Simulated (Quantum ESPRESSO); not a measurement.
## LuTe under changes of volume

One of the cells (26.477 Å³/atom); the others are scaled copies at fixed shape and fractional positions:

```xyz
2
Lattice="0.0000 2.9805 2.9805 2.9805 0.0000 2.9805 2.9805 2.9805 0.0000" Properties=species:S:1:pos:R:3 pbc="T T T"
Lu    0.0000    0.0000    0.0000
Te    2.9805    2.9805    2.9805
```

```yaml
Program: Quantum ESPRESSO 7.5
Functional: PBE
Potentials_or_basis: SSSP 1.3 efficiency PBE
Cutoff: 748 eV
Density_cutoff: 5987 eV
k_mesh: 8 × 8 × 8
Occupations: fermi-dirac, width 0.05 eV
Spin: no spin polarisation
```

```tsv
volume (Å³/atom)	energy over the lowest point (meV/atom)	pressure (GPa)
24.888	69.76	8.8
25.418	44.11	6.8
25.947	?	?
26.477	11.58	3.2
27.006	3.48	1.7
27.536	0.00	0.4
28.066	0.63	-0.8
```

**Question.** What does the run at 25.947 Å³/atom give?

**Answer.** Energy over the lowest point 24.91 meV/atom; pressure 4.9 GPa.

Worked out: A Birch-Murnaghan fit of order 3 (a polynomial in V^(-2/3)) to the other rows has its minimum at 27.71 Å³/atom with B0 = V·E''(V) = 63 GPa and B' = 4.8. It gives 24.96 meV/atom at 25.947 Å³/atom, against the run's 24.91, and -dE/dV = 4.9 GPa, against 4.9.

Energies are extrapolated to zero smearing.

Timing: 7 timed runs behind this (PBE single point; inputs of 2 atoms) took 62 to 70 s of wall time each (median 66 s), on one thread of Arm Neoverse V1. Launch command: `OMP_NUM_THREADS=1 pw.x -in pw.in > pw.out`. The hosts were shared with other jobs.
